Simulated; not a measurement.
TaTi3: what symmetry allows forces and stress to be

```yaml
crystal:
  lattice:
    - [-2.02612, 1.99894, 4.42674]
    - [1.93816, -1.99894, 4.38678]
    - [2.02612, 1.99894, -4.42674]
  atoms:
    - { symbol: Ti, position: [0.74958, 0.26493, 0.52068] }
    - { symbol: Ti, position: [0.25575, 0.73507, 0.48465] }
    - { symbol: Ti, position: [0.48920, 0.50000, 0.98920] }
    - { symbol: Ta, position: [0.00547, 0.00000, 0.00547] }
```

The calculation used DFT PBE, scalar-relativistic, plane waves, PAW.

Cutoff 420 eV; k points 14×14×14 on the computed 4-atom cell (Γ-centred); Gaussian smearing, width 0.10 eV; no spin polarisation.

This distorted cell has space group C2, with 2 operations.

Q: Without a calculation: in which directions can each atom feel a force?

A: A force must be left unchanged by every operation that keeps its atom in place, so it lies in the space that those operations leave fixed. Atoms that the group maps onto each other feel forces of one size.
| atom | site symmetry | operations at the site | equivalent to atom | allowed force (Cartesian) |
| --- | --- | --- | --- | --- |
| Ti1 | 1 | 1 | 1 | any direction |
| Ti2 | 1 | 1 | 1 | any direction |
| Ti3 | 2 | 2 | 3 | along (0.00, 1.00, 0.00) |
| Ta4 | 2 | 2 | 4 | along (0.00, 1.00, 0.00) |

That leaves 5 independent force components of 12, tied by 1 condition that the forces sum to zero, so 4 remain. A relaxation in this cell that keeps the symmetry moves the atoms in these directions alone.

Q: And the stress tensor?

A: It must be invariant under the point group, which leaves 4 independent components: yz, xy vanish.

Q: Do the computed values obey this?

A: Yes. Forces (eV/Å):
```
Ti1 -0.744 -0.038  0.061
Ti2  0.744 -0.038 -0.061
Ti3  0.000  0.455  0.000
Ta4  0.000 -0.378  0.000
```

Stress (GPa, compression positive, xx yy zz yz xz xy): 1.88 1.72 0.26 0.00 0.95 0.00. The program imposes the same operations on density, forces and stress, so this confirms the analysis and is no independent test of the calculation.

Spin–orbit coupling is left out, which can shift energies with elements as heavy as these.

The PBE single point behind this (4 atoms in its input) took 2 min of wall time on one thread (processor not recorded). Launch command: `dft run input.yaml --threads 1 --pin off --max-ram 1331MiB --backend cpu --events-out ev --progress --plain --runs-dir out`. The program was a development build.
